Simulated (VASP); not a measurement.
# CdH2O2 (P-3m1) in VASP: single point with PBE+D3(BJ)

Aim: the single point of CdH2O2 with PBE+D3(BJ).

Everything below comes from runs of VASP 6.6.1. Logs are shortened: lines on timing, memory, paths and dates and some standing lists are left out, and cuts for length are marked.

## 1. Starting point

Symmetry: P-3m1, No. 164, trigonal system. Conventional cell: a = 3.516 Å, b = 3.516 Å, c = 4.643 Å, α = 90.00°, β = 90.00°, γ = 120.00°. Cd (site symmetry -3m) has 6 O at 2.32 Å as nearest neighbours. H (site symmetry 3m) has 1 O at 0.97 Å as nearest neighbours. O (site symmetry 3m) is surrounded by 1 H at 0.97 Å.

The cell comes from a database or a generator and needn't be the stable form of this composition.

## 2. Single point, PBE+D3(BJ)

Contents of INCAR:

```
  PREC = Accurate
  ENCUT = 520
  EDIFF = 1E-6
  ISMEAR = 0
  SIGMA = 0.1
  LREAL = False
  LASPH = True
  NELM = 100
  ALGO = Normal
  ISIF = 2
  LWAVE = False
  LCHARG = False
  GGA = PE
  IVDW = 12
  NBANDS = 21
```

Contents of KPOINTS:

```
Automatic mesh
0
Gamma
  6 6 4
```

Contents of POSCAR:

```
CdH2O2
1.0
    3.5155259648      0.0000000000      0.0000000000
   -1.7577629824      3.0445347931      0.0000000000
    0.0000000000      0.0000000000      4.6429792900
Cd H O
1 2 2
Direct
    0.0000000000      0.0000000000      0.0000000000
    0.6666666700      0.3333333300      0.5509607200
    0.3333333300      0.6666666700      0.4490392800
    0.6666666700      0.3333333300      0.7593720000
    0.3333333300      0.6666666700      0.2406280000
```

Potentials or basis: VASP PAW PBE potentials, release 64 (Cd, H, O).

Run with:

```sh
cat potpaw_PBE.64/Cd/POTCAR potpaw_PBE.64/H/POTCAR potpaw_PBE.64/O/POTCAR > POTCAR
mpirun -np 1 vasp_std > vasp.out
```

OUTCAR:

```text
PREC = Accurate
   ENCUT = 520
   EDIFF = 1E-6
   ISMEAR = 0
   LREAL = False
   LASPH = True
   NELM = 100
   ISIF = 2
   GGA = PE
   IVDW = 12
 IVDW          = 12

 ion  position               nearest neighbor table
   1  0.000  0.000  0.000-   4 2.32   5 2.32   5 2.32   4 2.32   4 2.32   5 2.32
   2  0.667  0.333  0.551-   4 0.97
   3  0.333  0.667  0.449-   5 0.97
   4  0.667  0.333  0.759-   2 0.97   1 2.32   1 2.32   1 2.32
   5  0.333  0.667  0.241-   3 0.97   1 2.32   1 2.32   1 2.32

  LATTYP: Found a hexagonal cell.
 ALAT       =     3.5155259648
 C/A-ratio  =     1.3207068690

  Lattice vectors:

 A1 = (   3.5155259648,   0.0000000000,   0.0000000000)
 A2 = (  -1.7577629824,   3.0445347931,   0.0000000000)
 A3 = (   0.0000000000,   0.0000000000,   4.6429792900)

Analysis of symmetry for initial positions (statically):
=====================================================================
 Subroutine PRICEL returns:
 Original cell was already a primitive cell.

 Routine SETGRP: Setting up the symmetry group for a
 hexagonal supercell.

 Subroutine GETGRP returns: Found 12 space group operations
 (whereof 12 operations were pure point group operations)
 out of a pool of 24 trial point group operations.

The static configuration has the point symmetry D_3d.

Analysis of symmetry for dynamics (positions and initial velocities):
=====================================================================
 Subroutine PRICEL returns:
 Original cell was already a primitive cell.

 Routine SETGRP: Setting up the symmetry group for a
 hexagonal supercell.

 Subroutine GETGRP returns: Found 12 space group operations
 (whereof 12 operations were pure point group operations)
 out of a pool of 24 trial point group operations.

The dynamic configuration has the point symmetry D_3d.

 Subroutine INISYM returns: Found 12 space group operations
 (whereof 12 operations are pure point group operations),
 and found     1 'primitive' translations

----------------------------------------------------------------------------------------

                                     Primitive cell

  volume of cell :      49.6945

  direct lattice vectors                    reciprocal lattice vectors
     3.515525965  0.000000000  0.000000000     0.284452457  0.164228703  0.000000000
    -1.757762982  3.044534793  0.000000000     0.000000000  0.328457406  0.000000000
     0.000000000  0.000000000  4.642979290     0.000000000  0.000000000  0.215378949

  length of vectors
     3.515525965  3.515525965  4.642979290     0.328457406  0.328457406  0.215378949

  position of ions in fractional coordinates (direct lattice)
     0.000000000  0.000000000  0.000000000
     0.666666670  0.333333330  0.550960720
     0.333333330  0.666666670  0.449039280
     0.666666670  0.333333330  0.759372000
     0.333333330  0.666666670  0.240628000

  ion indices of the primitive-cell ions
   primitive index   ion index
                 1           1
                 2           2
                 3           3
                 4           4
                 5           5

----------------------------------------------------------------------------------------

 KPOINTS: Automatic mesh

Automatic generation of k-mesh.
 Grid dimensions read from file:
 generate k-points for:    6    6    4

 Generating k-lattice:

  Cartesian coordinates                     Fractional coordinates (reciprocal lattice)
     0.047408743  0.027371450  0.000000000     0.166666667  0.000000000  0.000000000
     0.000000000  0.054742901  0.000000000     0.000000000  0.166666667  0.000000000
     0.000000000  0.000000000  0.053844737     0.000000000  0.000000000  0.250000000

  Length of vectors
     0.054742901  0.054742901  0.053844737

  Shift w.r.t. Gamma in fractional coordinates (k-lattice)
     0.000000000  0.000000000  0.000000000

 Subroutine IBZKPT returns following result:
 ===========================================

 Found     24 irreducible k-points:

 Following reciprocal coordinates:
            Coordinates               Weight
  0.000000  0.000000  0.000000      1.000000
  0.166667  0.000000  0.000000      6.000000
  0.333333  0.000000  0.000000      6.000000
  0.500000  0.000000  0.000000      3.000000
  0.166667  0.166667  0.000000      6.000000
  0.333333  0.166667  0.000000     12.000000
[... 16 lines left out ...]
  0.333333  0.166667  0.500000     12.000000
  0.333333  0.333333  0.500000      2.000000
   k-points           NKPTS =     24   k-points in BZ     NKDIM =     24   number of bands    NBANDS=     21
   number of dos      NEDOS =    301   number of ions     NIONS =      5
   total plane-waves  NPLWV =  28224
   dimension x,y,z NGX =    28 NGY =   28 NGZ =   36
   dimension x,y,z NGXF=    56 NGYF=   56 NGZF=   72
   ions per type =               1   2   2
   NGX,Y,Z   is equivalent  to a cutoff of  13.24, 13.24, 12.89 a.u.
   NGXF,Y,Z  is equivalent  to a cutoff of  26.48, 26.48, 25.78 a.u.
 SYSTEM =  unknown system
   PREC   = accura    normal or accurate (medium, high low for compatibility)
   ISTART =      0    job   : 0-new  1-cont  2-samecut
   ICHARG =      2    charge: 1-file 2-atom 10-const
   ISPIN  =      1    spin polarized calculation?
   LNONCOLLINEAR =      F non collinear calculations
   LSORBIT =      F    spin-orbit coupling
   LASPH  =      T    aspherical Exc in radial PAW
   ENCUT  =  520.0 eV  38.22 Ry    6.18 a.u.   6.54  6.54  8.63*2*pi/ulx,y,z
   NELM   =    100;   NELMIN=  2; NELMDL= -5     # of ELM steps
   EDIFF  = 0.1E-05   stopping-criterion for ELM
   LREAL  =      F    real-space projection
   EDIFFG = 0.1E-04   stopping-criterion for IOM
   NSW    =      0    number of steps for IOM
   IBRION =     -1    ionic relax: 0-MD 1-quasi-New 2-CG
   NFREE  =      0    steps in history (QN), initial steepest desc. (CG)
   ISIF   =      2    stress and relaxation
   ISYM   =      2    0-nonsym 1-usesym 2-fastsym
   POTIM  = 0.5000    time-step for ionic-motion
   TEBEG  =    0.0;   TEEND  =   0.0 temperature during run
   PSTRESS=    0.0 pullay stress
   NELECT =      26.0000    total number of electrons
   NUPDOWN=      -1.0000    fix difference up-down
   EMIN   =  10.00;   EMAX   =-10.00  energy-range for DOS
   EFERMI =   0.00;   METHOD = LEGACY
   ISMEAR =     0;   SIGMA  =   0.10  broadening in eV -4-tet -1-fermi 0-gaus
   EFERMI_NEDOS =   21; number of points for ismear=-14 and -15
   IALGO  =     38    algorithm
   IMIX   =      4    mixing-type and parameters
     AMIX     =   0.40;   BMIX     =  1.00
     AMIX_MAG =   1.60;   BMIX_MAG =  1.00
  volume/ion in A,a.u.               =       9.94        67.07
  Fermi-wavevector in a.u.,A,eV,Ry     =   1.319157  2.492846 23.676535  1.740176
  Thomas-Fermi vector in A             =   2.449076
   LORBIT       =      0    0 simple, 1 ext, 2 COOP (PROOUT), +10 PAW based schemes
   GGA     = PE    functional components
   LHFCALC =     F    Hartree Fock is set to
   AEXX    =    0.0000 exact exchange contribution
   IVDW    =    12    specifies the selected vdW correction
   LEPSILON=     F    determine dielectric tensor
   LRPA    =     F    only Hartree local field effects (RPA)
 non-spin polarized calculation
 Gauss-broadening in eV      SIGMA  =   0.10
  energy-cutoff  :      520.00
  volume of cell :       49.69
 maximum number of plane-waves:      1385
 NGX is ok and might be reduce to    28
   NGX = 13   NGY = 13   NGZ = 17

 number of electron      25.9999986 magnetization

 Free energy of the ion-electron system (eV)
  ---------------------------------------------------
  ext. energy  EPLUGINS =         0.00000000
  ---------------------------------------------------
  free energy    TOTEN  =       -22.55829440 eV

  energy without entropy =      -22.55829440  energy(sigma->0) =      -22.55829440

 E-fermi :   0.4473     XC(G=0):  -9.9394

 val. band max:       -0.0022413920   @ k =   0.5000   0.0000   0.0000
 cond. band min:       1.7431935146   @ k =   0.0000   0.0000   0.0000
 fundamental gap:      1.7454349066
 Fermi energy:         0.4472830048

 k-point     1 :       0.0000    0.0000    0.0000
  band No.  band energies     occupation
      1     -18.5736      2.00000
      2     -17.5719      2.00000
      3      -7.6081      2.00000
      4      -6.4051      2.00000
      5      -6.4051      2.00000
      6      -5.6814      2.00000
[... 13 lines left out ...]
     20      14.7530      0.00000
     21      17.3445      0.00000

 k-point     2 :       0.1667    0.0000    0.0000
  band No.  band energies     occupation
      1     -18.4711      2.00000
      2     -17.6139      2.00000
      3      -7.3627      2.00000
      4      -6.4413      2.00000
      5      -6.2975      2.00000
      6      -5.7651      2.00000
[... 13 lines left out ...]
     20      15.1923      0.00000
     21      16.3610      0.00000

 k-point     3 :       0.3333    0.0000    0.0000
  band No.  band energies     occupation
      1     -18.2305      2.00000
      2     -17.7289      2.00000
      3      -6.9349      2.00000
      4      -6.3076      2.00000
      5      -6.1571      2.00000
      6      -6.0081      2.00000
[... 13 lines left out ...]
     20      13.7128      0.00000
     21      15.1473      0.00000
[... 457 lines left out ...]
 k-point    23 :       0.3333    0.1667    0.5000
  band No.  band energies     occupation
      1     -18.0248      2.00000
      2     -17.8515      2.00000
      3      -7.0114      2.00000
      4      -6.3541      2.00000
      5      -6.1267      2.00000
      6      -5.9531      2.00000
[... 13 lines left out ...]
     20      15.0571      0.00000
     21      16.0315      0.00000

 k-point    24 :       0.3333    0.3333    0.5000
  band No.  band energies     occupation
      1     -17.9198      2.00000
      2     -17.9198      2.00000
      3      -6.6413      2.00000
      4      -6.6413      2.00000
      5      -6.0362      2.00000
      6      -6.0362      2.00000
[... 13 lines left out ...]
     20      16.5143      0.00000
     21      17.0826      0.00000

------------------------ aborting loop because EDIFF is reached ----------------------------------------

 Edisp (eV)   -0.65360

 E8    (eV) :    -0.2213

  FORCE on cell =-STRESS in cart. coord.  units (eV):
  Direction    XX          YY          ZZ          XY          YZ          ZX
  --------------------------------------------------------------------------------------
  -------------------------------------------------------------------------------------
  Total       0.57962     0.57962     0.79330     0.00000     0.00000     0.00000
  in kB      18.68739    18.68739    25.57649     0.00000     0.00000     0.00000
  external pressure =       20.98 kB  Pullay stress =        0.00 kB

 VOLUME and BASIS-vectors are now :
 -----------------------------------------------------------------------------
  energy-cutoff  :      520.00
  volume of cell :       49.69
      direct lattice vectors                 reciprocal lattice vectors
     3.515525965  0.000000000  0.000000000     0.284452457  0.164228703  0.000000000
    -1.757762982  3.044534793  0.000000000     0.000000000  0.328457406  0.000000000
     0.000000000  0.000000000  4.642979290     0.000000000  0.000000000  0.215378949

 POSITION                                       TOTAL-FORCE (eV/Angst)
 -----------------------------------------------------------------------------------
      0.00000      0.00000      0.00000         0.000000      0.000000      0.000000
      1.75776      1.01484      2.55810        -0.000000     -0.000000     -0.371626
     -0.00000      2.02969      2.08488         0.000000      0.000000      0.371626
      1.75776      1.01484      3.52575        -0.000000      0.000000      0.275660
     -0.00000      2.02969      1.11723         0.000000      0.000000     -0.275660
 -----------------------------------------------------------------------------------
    total drift:                                0.000000     -0.000000      0.000000

  FREE ENERGIE OF THE ION-ELECTRON SYSTEM (eV)
  ---------------------------------------------------
  free  energy   TOTEN  =       -23.2118925597 eV

  energy  without entropy=      -23.2118925597  energy(sigma->0) =      -23.21189256
```

It took 13 s on 1 thread of Intel Xeon Platinum 8559C (Emerald Rapids), shared host; peak memory 0.19 GiB.

What came out:

```yaml
Free_energy: -23.2119 eV
Pressure: 2.1 GPa
Largest_force: 0.372 eV/Å
Band_gap_on_the_k_mesh: 1.75 eV, indirect (least direct gap 2.09 eV)
Dispersion_energy_per_atom: -0.131 eV
```

Forces in eV/Å, atoms in the order of the input:
```
Cd   0.000  0.000  0.000
H    0.000  0.000 -0.372
H    0.000  0.000  0.372
O    0.000  0.000  0.276
O    0.000  0.000 -0.276
```

Stress tensor (GPa, compression positive):
```
1.87 0.00 0.00
0.00 1.87 0.00
0.00 0.00 2.56
```

A k mesh can miss the band edges.
